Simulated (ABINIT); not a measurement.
# AlP (F-43m) in ABINIT: a series of runs

Aim: see how the results for AlP move with the level of theory and the settings. Levels: PBE, HSE06. Tasks: single point.

All numbers are computed with ABINIT 10.8.3 (patched build); they aren't measurements. Logs are shortened: lines on timing, memory, paths and dates and some standing lists are left out, and cuts for length are marked. The log counts tension as positive stress, the text compression.

**Experimental background.**

From a printed reference work, data compilation, for a bulk crystal of AlP at 4.2 K: band gap 2.505 eV (indirect).

The results are compared with them further down.

## Step 1: The crystal as given

Symmetry: F-43m, No. 216, cubic system. Conventional cell: a = 5.451 Å, b = 5.451 Å, c = 5.451 Å, α = 90.00°, β = 90.00°, γ = 90.00°. P (site symmetry -43m) is surrounded by 4 Al at 2.36 Å. Al (site symmetry -43m) has 4 P at 2.36 Å as nearest neighbours.

## Step 2: Single point, PBE

Contents of run.abi:

```
pp_dirpath "./"
pseudos "15_P_5_1.8_1.9_pbe_n_v1.0.psp8, 13_Al_3_1.9_1.9_pbe_n_v1.0.psp8"

acell 3.8544390642 3.8544390642 3.8544390642 Angstrom
rprim
     0.0000000000     0.7071067812     0.7071067812
     0.7071067812     0.0000000000     0.7071067812
     0.7071067812     0.7071067812     0.0000000000
ntypat 2
znucl 15 13
natom 2
typat 1 2
xred
     0.7500000000     0.7500000000     0.7500000000
     0.0000000000     0.0000000000     0.0000000000

ecut 14.0

kptopt 1
ngkpt 6 6 6
nshiftk 1
shiftk 0.0 0.0 0.0

ixc 11

nband 6
occopt 1

nstep 100
tolvrs 1.0e-10
diemac 6.0

iomode 3
prtwf 0
prteig 0
prtebands 0
enunit 2
prtvol 2
prtden 1
prtvha 1
prtvclmb 1
prtpot 1
prtelf 1
```

Potentials or basis: SPMS NC PBE v1.0.

The run is started by

```console
> mpirun --bind-to none -np 8 abinit run.abi > log 2>&1
```

run.abo:

```text
.Version 10.8.3 of ABINIT
 Symmetries : space group F-4 3 m (#216); Bravais cF (face-center cubic)
================================================================================
 Values of the parameters that define the memory need of the present run
     intxc =       0    ionmov =       0      iscf =       7    lmnmax =       6
     lnmax =       6     mgfft =      27  mpssoang =       3    mqgrid =    3001
     natom =       2  nloc_mem =       1    nspden =       1   nspinor =       1
    nsppol =       1      nsym =      24    n1xccc =    2501    ntypat =       2
    occopt =       1   xclevel =       2
       mpw =         693          nfft =       19683          nkpt =          16
================================================================================
================================================================================

--------------------------------------------------------------------------------
------------- Echo of variables that govern the present computation ------------
--------------------------------------------------------------------------------
 -outvars: echo values of preprocessed input variables --------
            acell      7.2838342003E+00  7.2838342003E+00  7.2838342003E+00 Bohr
              amu      3.09737620E+01  2.69815390E+01
           diemac      6.00000000E+00
             ecut      1.40000000E+01 Hartree
           enunit           2
              ixc          11
         kptrlatt        6    0    0      0    6    0      0    0    6
          kptrlen      4.37030052E+01
            natom           2
            nband           6
            ngfft          27      27      27
             nkpt          16
            nstep         100
             nsym          24
           ntypat           2
        prtebands           0
           prteig           0
           prtelf           1
           prtpot           1
         prtvclmb           1
           prtvha           1
           prtvol           2
            prtwf           0
            rprim      0.0000000000E+00  7.0710678120E-01  7.0710678120E-01
                       7.0710678120E-01  0.0000000000E+00  7.0710678120E-01
                       7.0710678120E-01  7.0710678120E-01  0.0000000000E+00
          spgroup         216
           tolvrs      1.00000000E-10
            typat      1  2
           xangst      4.0882500000E+00  4.0882500000E+00  4.0882500000E+00
                       0.0000000000E+00  0.0000000000E+00  0.0000000000E+00
            xcart      7.7256728343E+00  7.7256728343E+00  7.7256728343E+00
                       0.0000000000E+00  0.0000000000E+00  0.0000000000E+00
             xred      7.5000000000E-01  7.5000000000E-01  7.5000000000E-01
                       0.0000000000E+00  0.0000000000E+00  0.0000000000E+00
            znucl       15.00000   13.00000

================================================================================

 chkinp: Checking input parameters for consistency.

================================================================================
== DATASET  1 ==================================================================

--- !DatasetInfo
iteration_state: {dtset: 1, }
dimensions: {natom: 2, nkpt: 16, mband: 6, nsppol: 1, nspinor: 1, nspden: 1, mpw: 693, }
cutoff_energies: {ecut:  14.0, pawecutdg:  -1.0, }
electrons: {nelect:   8.00000000E+00, charge:   0.00000000E+00, occopt:   1.00000000E+00, tsmear:   1.00000000E-02, }
meta: {optdriver: 0, ionmov: 0, optcell: 0, iscf: 7, paral_kgb: 0, }
...

 Exchange-correlation functional for the present dataset will be:
  GGA: Perdew-Burke-Ernzerhof functional - ixc=11
  J.P.Perdew, K.Burke, M.Ernzerhof, PRL 77, 3865 (1996)

 Real(R)+Recip(G) space primitive vectors, cartesian coordinates (Bohr,Bohr^-1):
 R(1)=  0.0000000  5.1504486  5.1504486  G(1)= -0.0970789  0.0970789  0.0970789
 R(2)=  5.1504486  0.0000000  5.1504486  G(2)=  0.0970789 -0.0970789  0.0970789
 R(3)=  5.1504486  5.1504486  0.0000000  G(3)=  0.0970789  0.0970789 -0.0970789
 Unit cell volume ucvol=  2.7325314E+02 bohr^3
 Angles (23,13,12)=  6.00000000E+01  6.00000000E+01  6.00000000E+01 degrees

 getcut: wavevector=  0.0000  0.0000  0.0000  ngfft=  27  27  27
         ecut(hartree)=     14.000   => boxcut(ratio)=   2.12239

--- Pseudopotential description ------------------------------------------------
- pspini: atom type   1  psp file is ./15_P_5_1.8_1.9_pbe_n_v1.0.psp8
    8   11    2    4       600   0.00000      pspcod,pspxc,lmax,lloc,mmax,r2well
    5.99000000000000    5.00000000000000    0.00000000000000   rchrg,fchrg,qchrg
     nproj     2     2     2
     extension_switch     1

- pspini: atom type   2  psp file is ./13_Al_3_1.9_1.9_pbe_n_v1.0.psp8
    8   11    2    4       600   0.00000      pspcod,pspxc,lmax,lloc,mmax,r2well
    5.99000000000000    5.00000000000000    0.00000000000000   rchrg,fchrg,qchrg
     nproj     2     2     2
     extension_switch     1

   1.54313694E+02                                ecore*ucvol(ha*bohr**3)
--------------------------------------------------------------------------------
[... 104 lines left out ...]
   0.5000  0.3333  0.1667    1  3.19012E-07 kpt; spin; max resid(k); each band:
  9.05E-16 1.05E-15 4.58E-16 6.78E-16 1.09E-10 3.19E-07
  -0.3333  0.3333  0.1667    1  1.41082E-10 kpt; spin; max resid(k); each band:
  1.04E-15 3.32E-16 6.15E-16 8.15E-16 4.44E-12 1.41E-10
  -0.3333  0.5000  0.1667    1  1.49298E-14 kpt; spin; max resid(k); each band:
  3.99E-16 2.66E-16 2.58E-16 3.37E-16 2.60E-15 1.49E-14
 reduced coordinates (array xred) for    2 atoms
       0.750000000000      0.750000000000      0.750000000000
       0.000000000000      0.000000000000      0.000000000000
 rms dE/dt=  9.5199E-29; max dE/dt=  1.3463E-28; dE/dt below (all hartree)
    1       0.000000000000      0.000000000000     -0.000000000000
    2       0.000000000000      0.000000000000      0.000000000000

 cartesian coordinates (angstrom) at end:
    1      4.08825000002700     4.08825000002700     4.08825000002700
    2      0.00000000000000     0.00000000000000     0.00000000000000

 cartesian forces (hartree/bohr) at end:
    1      0.00000000000000     0.00000000000000    -0.00000000000000
    2     -0.00000000000000    -0.00000000000000     0.00000000000000
 frms,max,avg= 1.2513529E-29 1.9604932E-29   0.000E+00  0.000E+00  0.000E+00 h/b

 cartesian forces (eV/Angstrom) at end:
    1      0.00000000000000     0.00000000000000    -0.00000000000000
    2     -0.00000000000000    -0.00000000000000     0.00000000000000
 frms,max,avg= 6.4347154E-28 1.0081262E-27   0.000E+00  0.000E+00  0.000E+00 e/A
 length scales=  7.283834200338  7.283834200338  7.283834200338 bohr
              =  3.854439064200  3.854439064200  3.854439064200 angstroms
 Fermi (or HOMO) energy (hartree) =   0.11633   Average Vxc (hartree)=  -0.33370
 Eigenvalues (hartree) for nkpt=  16  k points:
 kpt#   1, nband=  6, wtk=  0.00463, kpt=  0.0000  0.0000  0.0000 (reduced coord)
  -0.30769    0.11633    0.11633    0.11633    0.23872    0.28437
 kpt#   2, nband=  6, wtk=  0.03704, kpt=  0.1667  0.0000  0.0000 (reduced coord)
  -0.29648    0.04735    0.10740    0.10740    0.25034    0.30044
 kpt#   3, nband=  6, wtk=  0.03704, kpt=  0.3333  0.0000  0.0000 (reduced coord)
  -0.26730   -0.04370    0.09367    0.09367    0.22913    0.30213
 kpt#   4, nband=  6, wtk=  0.01852, kpt=  0.5000  0.0000  0.0000 (reduced coord)
  -0.24557   -0.08778    0.08814    0.08814    0.22033    0.29360
 kpt#   5, nband=  6, wtk=  0.02778, kpt=  0.1667  0.1667  0.0000 (reduced coord)
  -0.29271    0.05394    0.08876    0.08876    0.24867    0.28941
 kpt#   6, nband=  6, wtk=  0.11111, kpt=  0.3333  0.1667  0.0000 (reduced coord)
  -0.26905   -0.01653    0.06706    0.07294    0.24159    0.29913
 kpt#   7, nband=  6, wtk=  0.11111, kpt=  0.5000  0.1667  0.0000 (reduced coord)
  -0.24114   -0.07463    0.04249    0.07203    0.23858    0.30381
 kpt#   8, nband=  6, wtk=  0.11111, kpt= -0.3333  0.1667  0.0000 (reduced coord)
  -0.24900   -0.05997    0.03412    0.08595    0.25425    0.30519
 kpt#   9, nband=  6, wtk=  0.05556, kpt= -0.1667  0.1667  0.0000 (reduced coord)
  -0.27898    0.00401    0.05628    0.10503    0.27666    0.30237
 kpt#  10, nband=  6, wtk=  0.02778, kpt=  0.3333  0.3333  0.0000 (reduced coord)
  -0.25288   -0.03164    0.05242    0.05242    0.19777    0.23367
 kpt#  11, nband=  6, wtk=  0.11111, kpt=  0.5000  0.3333  0.0000 (reduced coord)
  -0.22933   -0.06483    0.01435    0.04814    0.19992    0.26006
 kpt#  12, nband=  6, wtk=  0.05556, kpt= -0.3333  0.3333  0.0000 (reduced coord)
  -0.22715   -0.06414   -0.01412    0.06207    0.22035    0.35217
 kpt#  13, nband=  6, wtk=  0.01389, kpt=  0.5000  0.5000  0.0000 (reduced coord)
  -0.22105   -0.07943    0.03857    0.03857    0.17391    0.20722
 kpt#  14, nband=  6, wtk=  0.11111, kpt=  0.5000  0.3333  0.1667 (reduced coord)
  -0.24418   -0.04669    0.01748    0.05754    0.25819    0.29459
 kpt#  15, nband=  6, wtk=  0.11111, kpt= -0.3333  0.3333  0.1667 (reduced coord)
  -0.22713   -0.06770    0.00073    0.04304    0.26534    0.29964
 kpt#  16, nband=  6, wtk=  0.05556, kpt= -0.3333  0.5000  0.1667 (reduced coord)
  -0.21967   -0.06952    0.00879    0.01769    0.23820    0.27534
 Fermi (or HOMO) energy (eV) =   3.16557   Average Vxc (eV)=  -9.08046
 Eigenvalues (   eV  ) for nkpt=  16  k points:
 kpt#   1, nband=  6, wtk=  0.00463, kpt=  0.0000  0.0000  0.0000 (reduced coord)
  -8.37255    3.16557    3.16557    3.16557    6.49598    7.73811
 kpt#   2, nband=  6, wtk=  0.03704, kpt=  0.1667  0.0000  0.0000 (reduced coord)
  -8.06757    1.28856    2.92239    2.92239    6.81208    8.17532
 kpt#   3, nband=  6, wtk=  0.03704, kpt=  0.3333  0.0000  0.0000 (reduced coord)
  -7.27369   -1.18915    2.54900    2.54900    6.23490    8.22149
 kpt#   4, nband=  6, wtk=  0.01852, kpt=  0.5000  0.0000  0.0000 (reduced coord)
  -6.68226   -2.38867    2.39849    2.39849    5.99559    7.98919
 kpt#   5, nband=  6, wtk=  0.02778, kpt=  0.1667  0.1667  0.0000 (reduced coord)
  -7.96499    1.46778    2.41518    2.41518    6.76661    7.87522
 kpt#   6, nband=  6, wtk=  0.11111, kpt=  0.3333  0.1667  0.0000 (reduced coord)
  -7.32127   -0.44979    1.82482    1.98489    6.57395    8.13964
 kpt#   7, nband=  6, wtk=  0.11111, kpt=  0.5000  0.1667  0.0000 (reduced coord)
  -6.56175   -2.03084    1.15633    1.95993    6.49208    8.26722
 kpt#   8, nband=  6, wtk=  0.11111, kpt= -0.3333  0.1667  0.0000 (reduced coord)
  -6.77554   -1.63179    0.92851    2.33882    6.91839    8.30459
 kpt#   9, nband=  6, wtk=  0.05556, kpt= -0.1667  0.1667  0.0000 (reduced coord)
  -7.59131    0.10922    1.53146    2.85796    7.52841    8.22798
 kpt#  10, nband=  6, wtk=  0.02778, kpt=  0.3333  0.3333  0.0000 (reduced coord)
  -6.88124   -0.86106    1.42643    1.42643    5.38152    6.35842
 kpt#  11, nband=  6, wtk=  0.11111, kpt=  0.5000  0.3333  0.0000 (reduced coord)
  -6.24030   -1.76408    0.39059    1.30999    5.43997    7.07671
 kpt#  12, nband=  6, wtk=  0.05556, kpt= -0.3333  0.3333  0.0000 (reduced coord)
  -6.18116   -1.74540   -0.38431    1.68895    5.99610    9.58301
 kpt#  13, nband=  6, wtk=  0.01389, kpt=  0.5000  0.5000  0.0000 (reduced coord)
  -6.01511   -2.16141    1.04950    1.04950    4.73234    5.63878
 kpt#  14, nband=  6, wtk=  0.11111, kpt=  0.5000  0.3333  0.1667 (reduced coord)
  -6.64461   -1.27056    0.47579    1.56576    7.02575    8.01615
 kpt#  15, nband=  6, wtk=  0.11111, kpt= -0.3333  0.3333  0.1667 (reduced coord)
  -6.18049   -1.84209    0.01994    1.17129    7.22022    8.15357
 kpt#  16, nband=  6, wtk=  0.05556, kpt= -0.3333  0.5000  0.1667 (reduced coord)
  -5.97751   -1.89164    0.23915    0.48137    6.48181    7.49229
 Total charge density [el/Bohr^3]
)     Maximum=    1.2301E-01  at reduced coord.    0.8148    0.8148    0.8519
)Next maximum=    1.2301E-01  at reduced coord.    0.5185    0.8148    0.8519
)     Minimum=    4.1997E-04  at reduced coord.    0.0000    0.0000    0.0000
)Next minimum=    1.8477E-03  at reduced coord.    0.0370    0.0000    0.0000
   Integrated=    8.0000E+00

--- !EnergyTerms
iteration_state     : {dtset: 1, }
comment             : Components of total free energy in Hartree
kinetic             :  3.40607267218129E+00
hartree             :  9.20023523205827E-01
xc                  : -3.14651268566023E+00
Ewald energy        : -8.73435525359479E+00
psp_core            :  5.64727985657030E-01
local_psp           : -3.57749793476854E+00
non_local_psp       :  1.28745279129504E+00
total_energy        : -9.28008890168439E+00
total_energy_eV     : -2.52524083500776E+02
band_energy         : -3.79868080062939E-01
...

 Cartesian components of stress tensor (hartree/bohr^3)
  sigma(1 1)= -8.35651533E-05  sigma(3 2)=  0.00000000E+00
  sigma(2 2)= -8.35651533E-05  sigma(3 1)=  0.00000000E+00
  sigma(3 3)= -8.35651533E-05  sigma(2 1)=  0.00000000E+00

-Cartesian components of stress tensor (GPa)         [Pressure=  2.4586E+00 GPa]
- sigma(1 1)= -2.45857169E+00  sigma(3 2)=  0.00000000E+00
- sigma(2 2)= -2.45857169E+00  sigma(3 1)=  0.00000000E+00
- sigma(3 3)= -2.45857169E+00  sigma(2 1)=  0.00000000E+00

== END DATASET(S) ==============================================================
================================================================================

 -outvars: echo values of variables after computation  --------
            acell      7.2838342003E+00  7.2838342003E+00  7.2838342003E+00 Bohr
           etotal     -9.2800889017E+00
            fcart      6.5349774728E-30  6.5349774728E-30 -1.9604932418E-29
                      -6.5349774728E-30 -6.5349774728E-30  1.9604932418E-29
            rprim      0.0000000000E+00  7.0710678120E-01  7.0710678120E-01
                       7.0710678120E-01  0.0000000000E+00  7.0710678120E-01
                       7.0710678120E-01  7.0710678120E-01  0.0000000000E+00
           strten     -8.3565153262E-05 -8.3565153262E-05 -8.3565153262E-05
                       0.0000000000E+00  0.0000000000E+00  0.0000000000E+00
           xangst      4.0882500000E+00  4.0882500000E+00  4.0882500000E+00
                       0.0000000000E+00  0.0000000000E+00  0.0000000000E+00
             xred      7.5000000000E-01  7.5000000000E-01  7.5000000000E-01
                       0.0000000000E+00  0.0000000000E+00  0.0000000000E+00
 Calculation completed.
```

It took 1.6 s on 8 MPI ranks of Arm Neoverse N1, shared host; peak memory 0.48 GiB.

What came out:

| Item | Value |
| --- | --- |
| Free energy | -252.5241 eV |
| Pressure | 2.5 GPa |
| Band gap on the k mesh | 1.57 eV, indirect (least direct gap 3.33 eV) |
| Valence electrons inside the program's atomic spheres | P 2.84; Al 0.88 |

(Continued in part 2 of 2.)
